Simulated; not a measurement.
## Al: the effect of functional

Crystal: Al.

```
Al
1.0
     2.86762    0.00000    0.00000
    -1.43381    2.48343    0.00000
     0.00000    0.00000    4.96230
Al
2
Direct
  0.33333 0.66667 0.25000
  0.66667 0.33333 0.75000
```

This isn't the form of Al at room conditions, which is fcc.

The cell isn't the ideal one: volume scaled by 1.06.

Alike in all runs:

- Program: an electronic-structure code
- Task: single point
- Potentials or basis: all-electron LAPW, scalar-relativistic
- Cutoff: 130 eV (chosen from the basis error)
- Basis error allowed: 0.001 eV/atom
- k mesh: 11 × 11 × 6
- Occupations: fermi-dirac, width 0.05 eV
- Spin: no spin polarisation

| functional | pressure (GPa) |
| --- | --- |
| LDA | -6.4 |
| PBEsol | ? |
| r2SCAN | -6.6 |

Question: What does the run with functional PBEsol give?

Answer: Pressure -5.1 GPa.

Time and hardware: 3 timed runs behind this (inputs of 2 atoms) took 4.4 to 5.4 s of wall time each, on one thread of Intel Xeon at 2.7 GHz. The hosts were shared, so the times are rough. The program was a development build.
